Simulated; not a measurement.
# Cs2SeCl6: a short molecular-dynamics run

A trajectory of Cs2SeCl6, a database structure with 9 atoms that was not relaxed first: 60 steps of 3 fs at constant energy, with velocities drawn for 1200 K.

Method: DFT PBE, plane waves, PAW, scalar-relativistic, no spin polarisation.

The cell holds 9 atoms (Cl6Cs2Se): a = 7.207 Å, b = 7.207 Å, c = 7.207 Å, α = 60.00°, β = 60.00°, γ = 60.00°.

Coordinates:

```xyz
9
Lattice="0.0000 5.0959 5.0959 5.0959 0.0000 5.0959 5.0959 5.0959 0.0000" Properties=species:S:1:pos:R:3 pbc="T T T"
Se    0.0000    0.0000    0.0000
Cs    2.5479    2.5479    2.5479
Cs    7.6438    7.6438    7.6438
Cl    2.3951    5.0959    5.0959
Cl    5.0959    2.3951    5.0959
Cl    7.7967    5.0959    5.0959
Cl    5.0959    7.7967    5.0959
Cl    5.0959    5.0959    2.3951
Cl    5.0959    5.0959    7.7967
```

The structure above is the start of the run; the results belong to its end.

| quantity | value |
| --- | --- |
| length | 60 steps of 3 fs |
| temperature, first and last step | 1200 and 556 K |
| temperature, second half | mean 506 K, from 413 to 578 K |
| potential energy, second half | +80 meV/atom from the start |
| largest change of the total energy | 0.15 meV/atom |
| mean square displacement, second half | Cs 0.151, Cl 0.103, Se 0.023 Å² |

In words: The temperature starts at 1200 K and averages 506 K in the second half, where it ranges from 413 to 578 K. The total energy strays from its start by at most 0.15 meV/atom, 0.2 % of the mean kinetic energy, which is good for a step of 3 fs. No atom gets farther than 0.56 Å from its start, with the drift of the whole removed, against a typical distance of 2.4 Å between sites at the start. Settings off the usual here: scf.occupations.width, basis.ecutwfc; they were drawn at random, not all are sound, and the numbers needn't be the system's own. 180 fs on 9 atoms is far too short and small for converged averages. The cutoff lies under what these potentials recommend, so forces and energies are not converged in the basis.

Q: Write an input and a launch command for the first run that leads to these results.

The input that was used; it is not the only one that fits:

input.yaml reads:

```yaml
crystal:
  lattice:
    - [0.0, 5.095882, 5.095882]
    - [5.095882, 0.0, 5.095882]
    - [5.095882, 5.095882, 0.0]
  atoms:
    - { symbol: Se, position: [0.0, 0.0, 0.0] }
    - { symbol: Cs, position: [0.25, 0.25, 0.25] }
    - { symbol: Cs, position: [0.75, 0.75, 0.75] }
    - { symbol: Cl, position: [0.765, 0.235, 0.235] }
    - { symbol: Cl, position: [0.235, 0.765, 0.235] }
    - { symbol: Cl, position: [0.235, 0.765, 0.765] }
    - { symbol: Cl, position: [0.765, 0.235, 0.765] }
    - { symbol: Cl, position: [0.235, 0.235, 0.765] }
    - { symbol: Cl, position: [0.765, 0.765, 0.235] }
kpoints:
  mp_grid: { grid: [3, 3, 3] }
magnetization:
  spin_polarized: false
scf:
  occupations: { method: fermi_dirac, width: 0.15 }
hamiltonian:
  pseudopotentials: { kind: paw }
  xc: pbe
basis:
  ecutwfc: "25.7 Ry"
md:
  timestep: 3.0
  n_steps: 60
  ensemble: nve
  temperature: 1200.0
  initial_velocities: maxwell_boltzmann
  seed: 901282
```

On the command line:

```bash
$ dft run input.yaml --threads 2 --pin off --max-ram 2560MiB --backend cpu --events-out ev --progress --plain --runs-dir out
```

Run time: the run behind this (9 atoms in its input) needed 4.1 min on 2 threads of Arm Neoverse V1, with a peak memory of 0.55 GiB. The host was shared, so the time is rough. The program was a development build.
